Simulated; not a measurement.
**GaS: a relaxation**

The task: find the equilibrium cell of GaS, and whether it has a gap.

Computed with an electronic-structure code (DFT PBE, scalar-relativistic, plane waves, PAW, unless a step's input says otherwise).

### 1 The starting structure

The structure is hexagonal, space group P6_3/mmc (No. 194). Conventional cell: a = 3.593 Å, b = 3.593 Å, c = 16.015 Å, α = 90.00°, β = 90.00°, γ = 120.00°. Around Ga (site symmetry 3m) lie 3 S at 2.33 Å and 1 Ga at 2.45 Å. S (site symmetry 3m) is surrounded by 3 Ga at 2.33 Å.

Structure file:

```
CELL_PARAMETERS angstrom
3.59325 0.00000 0.00000
-1.79662 3.11184 0.00000
0.00000 0.00000 16.01466
ATOMIC_POSITIONS crystal
Ga 0.33333 0.66667 0.32645
Ga 0.66667 0.33333 0.82645
Ga 0.66667 0.33333 0.67355
Ga 0.33333 0.66667 0.17355
S 0.33333 0.66667 0.89315
S 0.66667 0.33333 0.39315
S 0.66667 0.33333 0.10685
S 0.33333 0.66667 0.60685
```

The structure comes from the Materials Project (structure only).

### 2 A first look at the start

File input.yaml:

```yaml
crystal:
  lattice:
    - [3.5932473576, 0.0, 0.0]
    - [-1.7966236788, 3.1118434937, 0.0]
    - [0.0, 0.0, 16.01465599]
  atoms:
    - { symbol: Ga, position: [0.33333333, 0.66666667, 0.32644957] }
    - { symbol: Ga, position: [0.66666667, 0.33333333, 0.82644957] }
    - { symbol: Ga, position: [0.66666667, 0.33333333, 0.67355043] }
    - { symbol: Ga, position: [0.33333333, 0.66666667, 0.17355043] }
    - { symbol: S, position: [0.33333333, 0.66666667, 0.8931489] }
    - { symbol: S, position: [0.66666667, 0.33333333, 0.3931489] }
    - { symbol: S, position: [0.66666667, 0.33333333, 0.1068511] }
    - { symbol: S, position: [0.33333333, 0.66666667, 0.6068511] }
basis:
  ecutwfc: 420
kpoints:
  mp_grid: { grid: [6, 6, 1] }
hamiltonian:
  xc: pbe
scf:
  occupations: { method: gaussian, width: 0.1 }
output:
  forces: true
  stress: true
  eigenvalues: true
```

Run with:

```sh
> dft run input.yaml --threads 4 --pin off --max-ram 8192MiB --backend cpu --events-out ev --progress --plain --runs-dir out
```

Log:

```text
Warning: RAYON_NUM_THREADS=4 ignored (pool sized by the plan → 4); use --threads N
Engine: dft, x86_64-unknown-linux-gnu
Pseudopotentials: kind: paw
Pseudopotential: Ga, paw, valence charge 13, recommended cutoff 420 eV (normal), Ga.paw
Pseudopotential: S, paw, valence charge 6, recommended cutoff 420 eV (normal), S.paw
Functional definition: PBE
  parameter kappa = 0.804
  parameter beta = 0.06672455060314922
  exchange = pbe_x(kappa = kappa, mu = beta*pi^2/3)
  correlation = pbe_c(beta = beta)
Crystal: 8 atoms, lattice volume = 179.070 Å³
Basis set: ecut = 420 eV, 3461 PW (Γ), exchange–correlation on 50×50×216 points (8 copies of the dense FFT grid, shifted against one another)
Bands: 46, of which v1, the nominal top of the filled ones, is band 38 counted from 1 (37 counted from 0)
Symmetry: 24 space group operations
Space group: P63/mmc (ITA 194), of the structure as read, at distance tolerance 5.6e-5 Å
k-points: 7 of 36
Non-local potential: Ga, projectors of the file, l = 0: 2, l = 1: 2, l = 2: 3, l = 3: 1
Non-local potential: S, projectors of the file, l = 0: 2, l = 1: 2, l = 2: 2
PAW form: soft (Blöchl's): semilocal exchange-correlation on the pseudo side does not see the compensation charge
PAW one-centre angular grid: Ga, 590 points (default); XC on 64 Gauss nodes
PAW one-centre angular grid: S, 110 points (default); XC on 64 Gauss nodes
Initial density: superposition of atomic densities (neutral atoms: chi_scale 0, normalization atom), corrected by the library's trained network
Initial wavefunctions: pseudopotential atomic-orbital guess
Functional: x = pbe(κ = 0.804, μ = 0.2195149727645171), c = pbe(β = 0.06672455060314922)
SCF iter   1: F=—  HF=-18745.508104 eV  |F-HF|=—  |Δ(HF+E_count)|=         —  Δρ=1.25e-3  dr2=2.12e-3  ethr=1.77e-3  ⟨swp⟩=6.0  Hψ=1232  notcnv=0
preconditioner: auto → Resta (q_TF=auto, 2.365 Å⁻¹)  ε∞=3.9  [insulator: Δε(μ)=1.788 eV  Ē_g=14.177 eV  σ=0.100 eV  W_gap=1.00  n_scr=54 (ndim 8)  ℏωp=24.2 eV  f_vac=0.073  D(μ)=0.00/eV (n_scr^D=0)  ε∞_Penn≈3.9]
SCF iter   2: F=—  HF=-18745.508038 eV  |F-HF|=—  |Δ(HF+E_count)|=   6.57e-5  Δρ=6.67e-4  dr2=5.85e-4  ethr=2.78e-6  ⟨swp⟩=2.0  Hψ=642  notcnv=0
SCF iter   3: F=—  HF=-18745.508527 eV  |F-HF|=—  |Δ(HF+E_count)|=   4.89e-4  Δρ=2.02e-4  dr2=4.63e-5  ethr=7.70e-7  ⟨swp⟩=2.0  Hψ=560  notcnv=0
automatic band count: iteration 3 solves 44 bands in place of 46: the levels show a gap, and the empty bands left out lie too high to hold charge; the band table lists the bands solved (type scf.n_extra_bands for more)
SCF iter   4: F=—  HF=-18745.508553 eV  |F-HF|=—  |Δ(HF+E_count)|=   2.57e-5  Δρ=7.16e-5  dr2=8.84e-6  ethr=6.09e-8  ⟨swp⟩=2.0  Hψ=560  notcnv=0
SCF iter   5: F=—  HF=-18745.508561 eV  |F-HF|=—  |Δ(HF+E_count)|=   8.01e-6  Δρ=2.40e-5  dr2=1.74e-6  ethr=1.16e-8  ⟨swp⟩=3.0  Hψ=560  notcnv=0
SCF iter   6: F=—  HF=-18745.508563 eV  |F-HF|=—  |Δ(HF+E_count)|=   2.23e-6  Δρ=8.42e-6  dr2=2.09e-7  ethr=2.29e-9  ⟨swp⟩=2.0  Hψ=408  notcnv=0
SCF iter   7: F=-18745.508564 eV  HF=-18745.508564 eV  |F-HF|=9.84e-9  |Δ(HF+E_count)|=   2.43e-7  Δρ=3.31e-6  dr2=3.59e-8  ethr=1.32e-10  ⟨swp⟩=9.0  Hψ=1309  notcnv=0
SCF 1 converged in 7 iterations: F = -18745.508564 eV  dr2 = 3.59e-8
SCF converged after 7 iterations
Free energy (F): -18745.508564 eV
Harris-Foulkes:  -18745.508564 eV  (|F-HF|=9.84e-9)
Internal energy: -18745.508564 eV  (E = F + TS)
E sigma→0 (E₀):  -18745.508564 eV
Fermi energy:    6.649201 eV
--- Per-component energies (eV) ---
  E_band       = -349.274092
  E_kinetic    = 889.332838
  E_local      = -10567.245073  (includes V_loc(G=0)·N_el)
  E_nonlocal   = 1815.196243
  E_hartree    = 4880.866270
  E_xc         = -663.884127
  E_vxc        = -580.438120  (∫ρ·V_xc dr)
  E_paw        = -10358.510419  (= ΣΔE_a)
  E_vpaw       = -1667.846242  (= ΣTr[D̂ρ^β])
  E_aug_tail   = -0.000467  (compensation charges beyond the density's cutoff)
  E_ewald      = -4741.263829
  E_smearing   = -0.000000  (= −TS)
  E_closure    = 0.000000  (closes the sum)
  Σ components = -18745.508564   (vs F -18745.508564, Δ=0.00e0)
--- Forces (eV/Å), atoms counted from 1 ---
  atom   1  Ga     0.00000000    -0.00000000    -0.13385896
  atom   2  Ga     0.00000000     0.00000000    -0.13385896
  atom   3  Ga     0.00000000     0.00000000     0.13385896
  atom   4  Ga    -0.00000000    -0.00000000     0.13385896
  atom   5  S      0.00000000    -0.00000000     0.22274111
  atom   6  S     -0.00000000     0.00000000     0.22274111
  atom   7  S      0.00000000     0.00000000    -0.22274111
  atom   8  S     -0.00000000    -0.00000000    -0.22274111
  max |Σ_I F_I| component: 5.55e-17 eV/Å
--- Stress (GPa, compression-positive) ---
        2.360085       0.000000       0.000000
        0.000000       2.360085      -0.000000
        0.000000      -0.000000       2.254224
  P = ⅓ Tr σ = 2.3248 GPa (23.248 kbar)
--- Band table (eV; the first three rows and the last of 7) ---
  k-point 0: bands = ["-9.0678", "-9.0655", "-8.9312", "-8.9312", "-8.9312", "-8.9312", "-8.8767", "-8.8767", "-8.8767", "-8.8767", "-8.8441", "-8.8441", "-8.8441", "-8.8441", "-8.8082", "-8.7958", "-8.6909", "-8.6909", "-8.6908", "-8.6908", "-8.2610", "-8.1593", "-7.9315", "-7.8239", "-0.9408", "-0.6482", "1.5204", "2.3431", "4.2694", "4.2694", "4.3227", "4.3227", "4.3695", "4.3695", "4.4248", "4.4248", "4.6372", "5.7551", "7.5738", "8.1146", "8.7490", "8.8728", "10.4989", "10.4989"]
  k-point 1: bands = ["-9.1037", "-9.0985", "-9.0077", "-8.9996", "-8.9778", "-8.9758", "-8.9225", "-8.9224", "-8.8601", "-8.8601", "-8.8526", "-8.8524", "-8.8371", "-8.8371", "-8.7476", "-8.7455", "-8.6929", "-8.6928", "-8.6515", "-8.6515", "-7.8939", "-7.8008", "-7.6244", "-7.5200", "-0.7363", "-0.5191", "1.6001", "1.9209", "2.7183", "2.8843", "2.9040", "3.4233", "3.8646", "3.9335", "4.0063", "4.0801", "4.9423", "5.6204", "8.6625", "8.8934", "8.9900", "9.1928", "10.4189", "10.5765"]
  k-point 2: bands = ["-9.1869", "-9.1821", "-9.1144", "-9.1087", "-8.9840", "-8.9832", "-8.9135", "-8.9134", "-8.8681", "-8.8679", "-8.8267", "-8.8266", "-8.8139", "-8.8138", "-8.7497", "-8.7491", "-8.6966", "-8.6966", "-8.5906", "-8.5905", "-7.0760", "-6.9981", "-6.8850", "-6.7993", "-0.9383", "-0.8880", "0.1111", "0.2210", "1.5001", "1.9124", "2.6901", "3.2201", "3.2997", "3.4173", "3.4283", "3.5056", "4.7652", "4.8045", "7.7729", "8.1785", "8.2888", "8.5477", "10.2132", "10.4391"]
  k-point 6: bands = ["-9.2153", "-9.2153", "-9.1526", "-9.1526", "-8.9775", "-8.9775", "-8.9326", "-8.9324", "-8.8505", "-8.8505", "-8.8250", "-8.8249", "-8.8187", "-8.8187", "-8.7275", "-8.7272", "-8.7205", "-8.7205", "-8.5649", "-8.5649", "-6.2297", "-6.2297", "-6.1248", "-6.1248", "-1.4344", "-1.4344", "-0.5629", "-0.5629", "0.9354", "1.0405", "1.3200", "1.4524", "2.9393", "2.9393", "3.6024", "3.6024", "3.8990", "3.8990", "7.8082", "8.1659", "9.1841", "9.1841", "10.2492", "10.2492"]
```

Wall time 0.68 s (4 threads of AMD EPYC 9R45 (Zen 5), shared host); peak memory 0.6 GiB.

The probe gives pressure 2.3 GPa, largest force 0.22 eV/Å, gap on this mesh 1.79 eV. The gap decides the next run's mesh: 12×12×2 points and a smearing of 0.02 eV.

(Part 1 of 3 ends here.)
